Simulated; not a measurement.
ZrS3 under changes of volume

One of the cells (21.559 Å³/atom); the others are scaled copies at fixed shape and fractional positions:

```
Zr S
1.0
     5.17848    0.00000    0.00000
     0.00000    3.65162    0.00000
    -1.18822    0.00000    9.12082
Zr S
2 6
Direct
  0.71524 0.25000 0.34821
  0.28476 0.75000 0.65179
  0.47662 0.75000 0.17619
  0.52338 0.25000 0.82381
  0.76214 0.75000 0.55279
  0.23786 0.25000 0.44721
  0.12574 0.25000 0.82409
  0.87426 0.75000 0.17591
```

The cell comes from a database or a generator and needn't be the stable form of this composition.

| Item | Value |
| --- | --- |
| Program | unnamed code |
| Functional | PBEsol |
| Potentials or basis | built-in PAW |
| Cutoff | 420 eV (not typed: the program's choice for these potentials) |
| k mesh | 5 × 7 × 3 |
| Occupations | fermi-dirac, width 0.05 eV |
| Spin | no spin polarisation |

```csv
volume (Å³/atom),energy over the lowest point (meV/atom),pressure (GPa),gap on the mesh (eV),largest force (eV/Å)
20.266,?,?,?,?
20.697,1.30,1.5,1.00,0.844
21.128,0.00,-0.5,1.03,0.533
21.559,3.96,-2.4,1.06,0.310
21.990,12.63,-4.0,1.08,0.315
22.422,25.55,-5.5,1.11,0.506
22.853,42.29,-6.9,1.12,0.733
```

**Question.** What does the run at 20.266 Å³/atom give?

**Answer.** Energy over the lowest point 8.43 meV/atom; pressure 3.8 GPa; gap on the mesh 0.97 eV; largest force 1.195 eV/Å.

Worked out: A Birch-Murnaghan fit of order 3 (a polynomial in V^(-2/3)) to the other rows has its minimum at 21.01 Å³/atom with B0 = V·E''(V) = 98 GPa and B' = 4.2 at fixed shape and positions, which overstates the stiffness. It gives 8.42 meV/atom at 20.266 Å³/atom, against the run's 8.43, and -dE/dV = 3.8 GPa, against 3.8. A straight line through the other rows of the gap, of slope 1.24 eV per unit of ln V, extrapolates to 0.98 eV, against the run's 0.97.

Energies are extrapolated to zero smearing.

Caveats: odd divisions of the mesh miss points on the zone boundary, where band edges often lie, so the gap on the mesh can be too wide; this functional lacks dispersion, which binds the layers, so the pressure and a relaxed spacing across them are unreliable; the PAW data sets come from PBE, with cores solved anew for the run's functional, which leaves a small shift of forces and pressure; forces of over 1 eV/Å show positions far from the minimum, so gaps and moduli don't describe the material at rest (some runs).

A mesh can miss the band edges. Spin-orbit coupling on Zr is left out.

Time and hardware: 7 timed runs behind this (PBEsol single point; inputs of 8 atoms) took 1.7 to 2.5 s of wall time each (median 2.2 s), on 4 threads of Intel Xeon 6975P-C (Granite Rapids). Launch command: `dft run input.yaml --threads 4 --pin off --max-ram 11264MiB --backend cpu --events-out ev --progress --plain --runs-dir out`. The hosts were shared, and the program was a development build.
